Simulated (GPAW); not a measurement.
## TaRu in GPAW: convergence with bands over the usual count

Input of the first run (bands over the usual count 0.72); the others differ in this setting and in those tied to it:

File run.py:

```python
from ase import Atoms
from ase.dft.bandgap import bandgap
from ase.io import write
from ase.units import GPa
from gpaw import GPAW, PW, setup_paths

setup_paths.insert(0, '.')

atoms = Atoms(['Ta', 'Ru'],
              cell=[[3.053, 0.0, 0.0],
                    [0.0, 3.053, 0.0],
                    [0.0, 0.0, 3.389]],
              scaled_positions=[[0.5, 0.5, 0.5],
                                [0.0, 0.0, 0.0]],
              pbc=True)

calc = GPAW(mode=PW(600),
            xc='PBEsol',
            kpts={'size': (7, 7, 6), 'gamma': True},
            occupations={'name': 'fermi-dirac', 'width': 0.05},
            nbands=20,
            convergence={'density': 1e-05, 'energy': 1e-05},
            maxiter=100,
            txt='gpaw.txt')
atoms.calc = calc
energy = atoms.get_potential_energy()
forces = atoms.get_forces()
stress = atoms.get_stress()
calc.write('gs.gpw')
write('result.traj', atoms)
print(f'Energy: {energy:.6f} eV')
print('Forces (eV/A):')
print(forces.round(4))
print('Stress (GPa):', (stress / GPa).round(3))
print('Fermi level:', round(calc.get_fermi_level(), 4), 'eV')
print(f'Gap: {bandgap(calc)[0]:.4f} eV, direct: {bandgap(calc, direct=True)[0]:.4f} eV')
```

Potentials or basis: PAW data sets generated in the run's folder for this functional, pw.

Launch:

```bash
$ gpaw-setup -f PBEsol Ru Ta
$ OMP_NUM_THREADS=1 python run.py
```

Hardware: 1 thread of Intel(R) Xeon(R) 6975P-C (Granite Rapids), on a shared host.

| bands over the usual count | energy less the tightest run, at zero smearing (meV/atom) | SCF cycles | CPU time (s) | peak memory (GiB) |
| --- | --- | --- | --- | --- |
| 0.72 | 0.00 | 10 | 11 | 0.16 |
| 0.8 | 0.00 | 10 | 12 | 0.16 |
| 0.9 | 0.00 | 10 | 13 | 0.16 |
| 1 | 0.00 | 10 | 15 | 0.16 |
| 1.3 | 0.00 | 10 | 17 | 0.17 |
| 1.7 | 0.00 | 10 | 20 | 0.18 |
| 2.5 | 0.00 | 10 | 30 | 0.19 |

Against the tightest run, the energy stays within 1 meV/atom from 0.72 on. The tightest run that finished is the yardstick and may itself not be fully converged.

The run has no spin-orbit coupling, so splittings on Ta are missing.
